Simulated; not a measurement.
## Polymorphs of NbB2

Level of theory: DFT PBE, scalar-relativistic, plane waves, PAW. All cells share a 420 eV cutoff and Γ-centred k meshes spaced at most about 0.3 Å⁻¹ (about 0.25 or finer for metals, 2π included). No spin polarisation.

Formation energies are uncorrected and refer to the elements' standard structures at the same level.

Temperature and zero-point effects are left out. Larger cells and other orderings weren't all tried, so the list isn't exhaustive.

Invented guesses and database cells were relaxed alike, and ends that match in structure were merged. ΔE counts from the first row. Coordination counts B atoms around Nb (those within 1.25 times the shortest such distance or 1.15 times the sum of covalent radii; a plus sign parts nearer from farther groups; a slash parts the counts of unlike sites). The ends were matched against large subsets of the Crystallography Open Database and the Materials Project, so a missing match doesn't prove that a structure is unreported.

| # | reached from | type and space group | atoms | Å³/atom | coordination | ΔE (meV/atom) | gap on mesh (eV) | in databases | checks |
| --- | --- | --- | --- | --- | --- | --- | --- | --- | --- |
| 1 | a cell as deposited in COD | AlB2, P6/mmm (No. 191) | 3 | 9.3 | Nb 12 | 0 | 0.00 | COD | no imaginary mode at Γ (other wave vectors untested) |
| 2 | random cell | P-6m2 (No. 187) | 6 | 10.1 | Nb 2+6/6+6 | 381 | 0.00 | no match | - |
| 3 | random cell with space group P4_2cm | P4_2/mcm (No. 132) | 6 | 11.6 | Nb 4 | 1211 | 0.00 | no match | - |
| 4 | random cell | Cmmm (No. 65) | 3 | 12.3 | Nb 6 | 1647 | 0.00 | no match | - |
| 5 | random cell | P4/mmm (No. 123) | 3 | 13.6 | Nb 2 | 2164 | 0.00 | no match | - |

The lowest: Space group P6/mmm (No. 191), hexagonal, a = 3.108 Å, c = 3.329 Å. Around Nb lie 12 B at 2.45 Å; around B lie 3 B at 1.79 Å and 6 Nb at 2.45 Å. Its energy over the elements is −0.73 eV/atom. It is a structure that the Crystallography Open Database (COD) lists.

```
CELL_PARAMETERS angstrom
3.10814 0.00000 0.00000
-1.55407 2.69173 0.00000
0.00000 0.00000 3.32896
ATOMIC_POSITIONS crystal
Nb 0.00000 0.00000 0.00000
B 0.33333 0.66667 0.50000
B 0.66667 0.33333 0.50000
```

The second: Space group P-6m2 (No. 187), hexagonal, a = 3.020 Å, c = 7.695 Å. Nb on its first site has 2 B at 2.24 Å and 6 B at 2.60 Å; around Nb on its second site lie 6 B at 2.37 Å and 6 B at 2.59 Å; B on its first site is surrounded by 3 B at 1.77 Å, 1 Nb at 2.24 Å and 3 Nb at 2.37 Å; B on its second site has 3 B at 1.77 Å and 6 Nb at 2.59–2.60 Å. Counting B atoms around Nb, the first has Nb 12 and the second has Nb 2+6/6+6. The first and the second both hold B–B nets. Shaken at random and relaxed again, row 1 came back. Cells without such a test can be saddle points. Some candidate types were left out of the draw beforehand, so a known form may be missing.
